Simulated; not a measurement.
# Ge2Mo (I4/mmm): a series of runs, part 2 of 2

Earlier steps stand in the parts before.

## (3) Band structure, PBEsol

The input, input.yaml:

```yaml
crystal:
  lattice:
    - [-1.6600964644, 1.6600964644, 4.0931896642]
    - [1.6600964644, -1.6600964644, 4.0931896642]
    - [1.6600964644, 1.6600964644, -4.0931896642]
  atoms:
    - { symbol: Mo, position: [0.0, 0.0, 0.0] }
    - { symbol: Ge, position: [0.33832571, 0.33832571, 0.0] }
    - { symbol: Ge, position: [0.66167429, 0.66167429, 0.0] }
hamiltonian:
  xc: pbesol
  pseudopotentials: { kind: paw }
kpoints:
  mp_grid: { grid: [6, 6, 6] }
  band_path:
    path:
      - [[0.0, 0.0, 0.0], [-0.5, 0.5, 0.0], [-0.5, 0.5, -0.082245646], [-0.291122823, 0.291122823, -0.291122823], [0.0, 0.0, 0.0], [0.5, 0.5, -0.5], [0.291122823, 0.708877177, -0.708877177], [0.0, 0.5, -0.5], [-0.25, 0.75, -0.25], [0.082245646, 0.917754354, -0.5], [0.5, 0.5, -0.5]]
      - [[-0.5, 0.5, 0.0], [-0.25, 0.75, -0.25]]
    npoints: 14
scf:
  occupations: { method: fermi_dirac, width: 0.05 }
  n_extra_bands: 7
output:
  forces: true
  stress: true
  eigenvalues: true
  fatbands: false
```

Potentials or basis: built-in PAW.

On the command line:

```console
dft run input.yaml --threads 2 --pin off --max-ram 5632MiB --backend cpu --events-out ev --progress --plain --runs-dir out
```

What it wrote:

```text
Warning: RAYON_NUM_THREADS=2 ignored (pool sized by the plan → 2); use --threads N
basis.fft_grid_basis auto: the FFT boxes are laid along the combinations [[1, 0, 1], [0, 1, 1], [0, 0, 1]] of the cell's own vectors, 3.320, 3.320 and 4.719 Å long. The dense box has 24×24×32 points. Along the cell's own vectors, as sized, it would have 32×32×32, 1.78 times as many. Of the 16 symmetry operations that the crystal satisfies within crystal.symmetry.tolerance (time reversal apart; of a slab, those that keep its plane) the dense box along the cell's own vectors carries 16, and the one as laid loses 12 of those. basis.fft_grid_basis: typed keeps the cell's own vectors: state it where this run's energies or levels are differenced outside the engine with another run's, or held beside a run that keeps those vectors.
scf.n_extra_bands = 7 over 21 filled bands (N_el = 42.0): the run solves 28 bands
Engine: dft, aarch64-unknown-linux-gnu
Pseudopotentials: kind: paw
Pseudopotential: Mo, paw, valence charge 14, recommended cutoff 420 eV (normal), Mo.paw
Pseudopotential: Ge, paw, valence charge 14, recommended cutoff 420 eV (normal), Ge.paw
Functional definition: PBEsol
  exchange = pbesol_x
  correlation = pbesol_c
Crystal: 3 atoms, lattice volume = 45.122 Å³
Basis set: ecut = 420 eV, 897 PW (Γ), FFT grids on a1+a3, a2+a3, a3, exchange–correlation on 48×48×64 points (8 copies of the dense FFT grid, shifted against one another)
Bands: 28, of which v1, the nominal top of the filled ones, is band 21 counted from 1 (20 counted from 0)
Symmetry: 16 space group operations
Space group: I4/mmm (ITA 139), of the structure as read, at distance tolerance 3.6e-5 Å
[... 37 lines left out ...]
  E_vpaw       = -772.889836  (= ΣTr[D̂ρ^β])
  E_aug_tail   = 0.000662  (compensation charges beyond the density's cutoff)
  E_ewald      = -4944.024653
  E_core_change = 2.045172  (= ΣΔE_core)
  E_smearing   = -0.007088  (= −TS)
  E_closure    = -0.000000  (closes the sum)
  Σ components = -13405.186468   (vs F -13405.186468, Δ=0.00e0)
--- Forces (eV/Å), atoms counted from 1 ---
  atom   1  Mo     0.00000000     0.00000000     0.00000000
  atom   2  Ge     0.00000000    -0.00000000    -0.07579862
  atom   3  Ge     0.00000000    -0.00000000     0.07579862
  max |Σ_I F_I| component: 3.47e-17 eV/Å
--- Stress (GPa, compression-positive) ---
       -3.021224       0.000000       0.000000
        0.000000      -3.021224       0.000000
        0.000000      -0.000000      -0.913663
  P = ⅓ Tr σ = -2.3187 GPa (-23.187 kbar)
--- Band table (eV; the first three rows and the last of 30) ---
  k-point 0: bands = ["-43.8597", "-17.9979", "-17.9635", "-17.9635", "-7.7497", "-7.7474", "-7.7320", "-7.7026", "-7.7026", "-7.6678", "-7.6625", "-7.6625", "-7.6607", "-7.6159", "3.3668", "10.9706", "12.2571", "14.2633", "14.5761", "14.5761", "17.2889", "19.6846", "20.4932", "20.5087", "20.5087", "21.7964", "21.7964", "21.9888"]
  k-point 1: bands = ["-43.8542", "-18.0046", "-18.0008", "-17.9891", "-7.7664", "-7.7327", "-7.7327", "-7.7124", "-7.6976", "-7.6741", "-7.6715", "-7.6546", "-7.6439", "-7.6068", "4.1500", "11.3239", "11.5622", "13.2974", "14.4510", "15.2571", "15.8554", "18.1780", "19.9231", "20.5548", "20.7065", "20.9090", "24.1115", "25.5974"]
  k-point 2: bands = ["-43.8433", "-18.0786", "-18.0747", "-17.9734", "-7.7933", "-7.7366", "-7.7256", "-7.7120", "-7.6877", "-7.6695", "-7.6638", "-7.6390", "-7.6375", "-7.5945", "6.1185", "10.7291", "11.3106", "11.5715", "14.3819", "14.8390", "15.1460", "19.7074", "19.8112", "19.8803", "20.3372", "20.5601", "21.3865", "24.4318"]
  k-point 29: bands = ["-43.8595", "-18.0093", "-17.9635", "-17.9635", "-7.8118", "-7.7579", "-7.7483", "-7.7483", "-7.7410", "-7.6508", "-7.6244", "-7.6197", "-7.6197", "-7.6000", "5.1187", "6.5014", "14.0409", "15.3664", "16.3799", "16.3799", "16.5118", "16.5118", "17.3210", "19.8951", "21.2346", "24.1555", "25.6499", "26.0387"]
```

It took 3 s on 2 threads of Arm Neoverse V1, shared host; peak memory 0.35 GiB.

Results:

```yaml
Free_energy: -13405.1865 eV
Pressure: -2.3 GPa
Largest_force: 0.076 eV/Å
Band_gap_on_the_k_mesh: none (metal or under the smearing width)
```

Forces in eV/Å, atoms in the order of the input:
```
Mo   0.000  0.000  0.000
Ge   0.000  0.000 -0.076
Ge   0.000  0.000  0.076
```

Stress tensor (GPa, compression positive):
```
-3.02  0.00  0.00
 0.00 -3.02  0.00
 0.00  0.00 -0.91
```

Levels at the corners of the path, in eV from the Fermi level:
| point | band 19 | band 20 | band 21 | band 22 | band 23 | band 24 |
| --- | --- | --- | --- | --- | --- | --- |
| Γ | -2.28 | -2.28 | 0.43 | 2.82 | 3.63 | 3.65 |
| X | -3.93 | -2.64 | -1.03 | 1.89 | 2.10 | 3.15 |
| Y | -3.95 | -2.52 | -1.57 | 1.59 | 1.95 | 1.99 |
| S | -2.21 | -2.07 | -0.05 | 1.38 | 3.45 | 3.72 |
| Γ | -2.28 | -2.28 | 0.43 | 2.82 | 3.63 | 3.65 |
| Z | -0.48 | -0.48 | -0.35 | -0.35 | 0.46 | 3.03 |
| S1 | -2.21 | -2.07 | -0.05 | 1.38 | 3.45 | 3.72 |
| N | -2.25 | -2.12 | -0.10 | 1.84 | 2.83 | 3.56 |
| P | -2.61 | -1.83 | -1.83 | -0.13 | 1.89 | 3.92 |
| Y1 | -3.95 | -2.52 | -1.57 | 1.59 | 1.95 | 1.99 |
| Z | -0.48 | -0.48 | -0.35 | -0.35 | 0.46 | 3.03 |
| X | -3.93 | -2.64 | -1.03 | 1.89 | 2.10 | 3.15 |
| P | -2.61 | -1.83 | -1.83 | -0.13 | 1.89 | 3.92 |

Caveat: the k mesh is coarse (spacing up to 0.45 Å⁻¹), so the values aren't converged; the PAW data sets come from PBE, with cores solved anew for the run's functional, which leaves a small shift of forces and pressure.

## (4) Band structure, r2SCAN

input.yaml: that of step 3 with these lines changed.

```diff
@@ -10,3 +10,3 @@
 hamiltonian:
-  xc: pbesol
+  xc: r2scan
   pseudopotentials: { kind: paw }
```

On the command line:

```console
dft run input.yaml --threads 2 --pin off --max-ram 5632MiB --backend cpu --events-out ev --progress --plain --runs-dir out
```

Run time: 6.2 s. Hardware: 2 threads of Arm Neoverse V1, shared host; peak memory 0.44 GiB.

Results (log left out):

```
Free energy            : -13573.7065 eV
Pressure               : 0.0 GPa
Largest force          : 0.040 eV/Å
Band gap on the k mesh : none (metal or under the smearing width)
```

Forces in eV/Å, atoms in the order of the input:
```
Mo   0.000  0.000  0.000
Ge   0.000  0.000 -0.040
Ge   0.000  0.000  0.040
```

Stress tensor (GPa, compression positive):
```
-0.20  0.00  0.00
 0.00 -0.20  0.00
 0.00  0.00  0.42
```

Levels at the corners of the path, in eV from the Fermi level:
| point | band 17 | band 18 | band 19 | band 20 | band 21 | band 22 | band 23 | band 24 | band 25 | band 26 |
| --- | --- | --- | --- | --- | --- | --- | --- | --- | --- | --- |
| Γ | -4.80 | -2.68 | -2.54 | -2.54 | 0.33 | 2.90 | 3.70 | 3.70 | 3.83 | 5.04 |
| X | -6.36 | -5.58 | -4.23 | -2.90 | -1.27 | 2.06 | 2.24 | 3.22 | 3.45 | 4.70 |
| Y | -5.46 | -4.28 | -4.27 | -2.77 | -1.80 | 1.74 | 1.97 | 2.12 | 4.98 | 5.52 |
| S | -6.92 | -2.52 | -2.45 | -2.29 | -0.17 | 1.50 | 3.63 | 3.88 | 4.42 | 4.78 |
| Γ | -4.80 | -2.68 | -2.54 | -2.54 | 0.33 | 2.90 | 3.70 | 3.70 | 3.83 | 5.04 |
| Z | -2.91 | -1.58 | -0.61 | -0.61 | -0.54 | -0.54 | 0.37 | 3.34 | 4.55 | 7.84 |
| S1 | -6.92 | -2.52 | -2.45 | -2.29 | -0.17 | 1.50 | 3.63 | 3.88 | 4.42 | 4.78 |
| N | -4.99 | -4.68 | -2.49 | -2.26 | -0.22 | 1.99 | 2.99 | 3.60 | 3.96 | 6.45 |
| P | -6.03 | -6.03 | -2.88 | -2.07 | -2.07 | -0.10 | 2.06 | 4.15 | 4.52 | 4.52 |
| Y1 | -5.46 | -4.28 | -4.27 | -2.77 | -1.80 | 1.74 | 1.97 | 2.12 | 4.98 | 5.52 |
| Z | -2.91 | -1.58 | -0.61 | -0.61 | -0.54 | -0.54 | 0.37 | 3.34 | 4.55 | 7.84 |
| X | -6.36 | -5.58 | -4.23 | -2.90 | -1.27 | 2.06 | 2.24 | 3.22 | 3.45 | 4.70 |
| P | -6.03 | -6.03 | -2.88 | -2.07 | -2.07 | -0.10 | 2.06 | 4.15 | 4.52 | 4.52 |

Caveat: the k mesh is coarse (spacing up to 0.45 Å⁻¹), so the values aren't converged; the PAW data sets come from PBE, with cores solved anew for the run's functional, which leaves a small shift of forces and pressure.

## (5) Band structure, HSE06

input.yaml: that of step 4 with these lines changed.

```diff
@@ -10,3 +10,3 @@
 hamiltonian:
-  xc: r2scan
+  xc: hse06
   pseudopotentials: { kind: paw }
@@ -18,3 +18,3 @@
       - [[-0.5, 0.5, 0.0], [-0.25, 0.75, -0.25]]
-    npoints: 14
+    npoints: 4
 scf:
```

On the command line:

```console
dft run input.yaml --threads 2 --pin off --max-ram 5632MiB --backend cpu --events-out ev --progress --plain --runs-dir out
```

Run time: 11 min. Hardware: 2 threads of Arm Neoverse V1, shared host; peak memory 1.9 GiB.

It converged, with:

```yaml
Free_energy: -13550.1783 eV
Pressure: -2.6 GPa
Largest_force: 0.022 eV/Å
Band_gap_on_the_k_mesh: none (metal or under the smearing width)
```

Forces on the atoms (eV/Å):
```
Mo   0.000  0.000  0.000
Ge   0.000  0.000  0.022
Ge   0.000  0.000 -0.022
```

Stress tensor (GPa, compression positive):
```
-2.79  0.00  0.00
 0.00 -2.79  0.00
 0.00  0.00 -2.09
```

Levels at the corners of the path, in eV from the Fermi level:
| point | band 18 | band 19 | band 20 | band 21 | band 22 | band 23 | band 24 | band 25 |
| --- | --- | --- | --- | --- | --- | --- | --- | --- |
| Γ | -3.10 | -3.01 | -3.01 | 0.15 | 2.91 | 3.80 | 3.80 | 4.15 |
| X | -6.16 | -4.74 | -3.44 | -1.64 | 2.43 | 2.52 | 3.29 | 3.60 |
| Y | -4.78 | -4.76 | -3.30 | -2.19 | 1.99 | 2.04 | 2.38 | 5.19 |
| S | -2.94 | -2.93 | -2.74 | -0.49 | 1.77 | 3.81 | 4.04 | 4.64 |
| Γ | -3.10 | -3.01 | -3.01 | 0.15 | 2.91 | 3.80 | 3.80 | 4.15 |
| Z | -1.88 | -0.95 | -0.95 | -0.66 | -0.66 | 0.21 | 3.58 | 4.67 |
| S1 | -2.94 | -2.93 | -2.74 | -0.49 | 1.77 | 3.81 | 4.04 | 4.64 |
| N | -5.17 | -2.99 | -2.67 | -0.55 | 2.32 | 3.25 | 3.75 | 4.08 |
| P | -6.69 | -3.25 | -2.51 | -2.51 | -0.10 | 2.43 | 4.43 | 4.66 |
| Y1 | -4.78 | -4.76 | -3.30 | -2.19 | 1.99 | 2.04 | 2.38 | 5.19 |
| Z | -1.88 | -0.95 | -0.95 | -0.66 | -0.66 | 0.21 | 3.58 | 4.67 |
| X | -6.16 | -4.74 | -3.44 | -1.64 | 2.43 | 2.52 | 3.29 | 3.60 |
| P | -6.69 | -3.25 | -2.51 | -2.51 | -0.10 | 2.43 | 4.43 | 4.66 |

Caveat: the k mesh is coarse (spacing up to 0.45 Å⁻¹), so the values aren't converged, least of all with exact exchange; the PAW data sets come from PBE, with cores solved anew for the run's functional, which leaves a small shift of forces and pressure; the thresholds are loose for stress.

## (6) Overview

```tsv
level	cutoff (eV)	points for each segment of the path	gap on the mesh (eV)	pressure (GPa)	largest force (eV/Å)
LDA	420	14	none	-5.9	-
PBEsol	420	14	none	-2.3	0.08
r2SCAN	500	14	none	0.0	0.04
HSE06	420	4	none	-2.6	0.02
```

Alike in all rows: task band structure; potentials or basis built-in PAW; no spin polarisation; cell as given; k mesh 6 × 6 × 6; smearing fermi-dirac 0.05 eV; the mesh is coarse, so values aren't converged.

Caveats: all runs use coarse meshes; the PAW data sets come from PBE, with cores solved anew for the run's functional, which leaves a small shift of forces and pressure; the thresholds are loose for stress (some runs).

Total energies depend on the potentials used, so only differences within one code and one set of settings carry meaning.
